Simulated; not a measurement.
Theory: DFT PBE, scalar-relativistic, plane waves, PAW. All cells share a 420 eV cutoff and Γ-centred k meshes spaced at most 0.3 Å⁻¹ (0.19 for metals, 2π included).

These are static lattice energies at zero pressure. The comparison covers the computed candidates alone. The k mesh leaves about 4 meV/atom of noise in metals. Spin–orbit coupling is left out. No run is spin-polarised.

4 distinct structures were compared, and only named types are asked about.

Question: Which is lower for TlBr2, the rutile or the fluorite structure, and by how much?

Answer: The rutile structure, by 131 meV/atom. It takes 37.5 Å³/atom against 34.1.

Timing: 6 of the runs behind this (PBE cell relaxation) needed 4.9 s to 3.3 min of wall time each (median 28 s), on 1 to 4 threads of various Arm Neoverse and Intel Xeon processors. Shared hosts; development build.
